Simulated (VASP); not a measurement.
**CsCaF3 under changes of volume**

One of the cells (17.187 Å³/atom); the others are scaled copies at fixed shape and fractional positions:

```
CELL_PARAMETERS angstrom
4.41288 0.00000 0.00000
0.00000 4.41288 0.00000
0.00000 0.00000 4.41288
ATOMIC_POSITIONS crystal
Cs 0.00000 0.00000 0.00000
Ca 0.50000 0.50000 0.50000
F 0.50000 0.50000 0.00000
F 0.50000 0.00000 0.50000
F 0.00000 0.50000 0.50000
```

The cell comes from a database or a generator and needn't be the stable form of this composition.

| Quantity | Value |
| --- | --- |
| Program | VASP 6.6.1 |
| Functional | LDA |
| Potentials or basis | VASP PAW LDA potentials, release 64 (Cs_sv, Ca_sv, F) |
| Cutoff | 520 eV |
| k mesh | 6 × 6 × 6 |
| Occupations | gaussian, width 0.02 eV |
| Spin | no spin polarisation |

```csv
volume (Å³/atom),energy over the lowest point (meV/atom),pressure (GPa),gap on the mesh (eV)
16.499,?,?,?
16.843,2.23,1.5,7.40
17.187,0.00,0.1,7.27
17.531,0.59,-1.1,7.15
17.874,3.69,-2.2,7.03
```

Question: What does the run at 16.499 Å³/atom give?

Answer: Energy over the lowest point 7.60 meV/atom; pressure 3.0 GPa; gap on the mesh 7.53 eV.

Worked out: A Birch-Murnaghan fit of order 2 (a polynomial in V^(-2/3)) to the other rows has its minimum at 17.28 Å³/atom with B0 = V·E''(V) = 64 GPa. It gives 7.55 meV/atom at 16.499 Å³/atom, against the run's 7.60, and -dE/dV = 3.3 GPa, against 3.0. A straight line through the other rows of the gap, of slope -6.21 eV per unit of ln V (its deformation potential), extrapolates to 7.53 eV, against the run's 7.53.

Energies are extrapolated to zero smearing.

Caveats: spin-orbit coupling is left out, which moves the levels of the heavy elements.

A mesh can miss the band edges.

Timing: 5 timed runs behind this (LDA equation of state; inputs of 5 atoms) took 30 to 46 s of wall time each (median 45 s), on 2 MPI ranks of AMD EPYC 7R43 (Zen 3). Launch command: `mpirun -np 2 vasp_std > vasp.out`. The hosts were shared with other jobs.
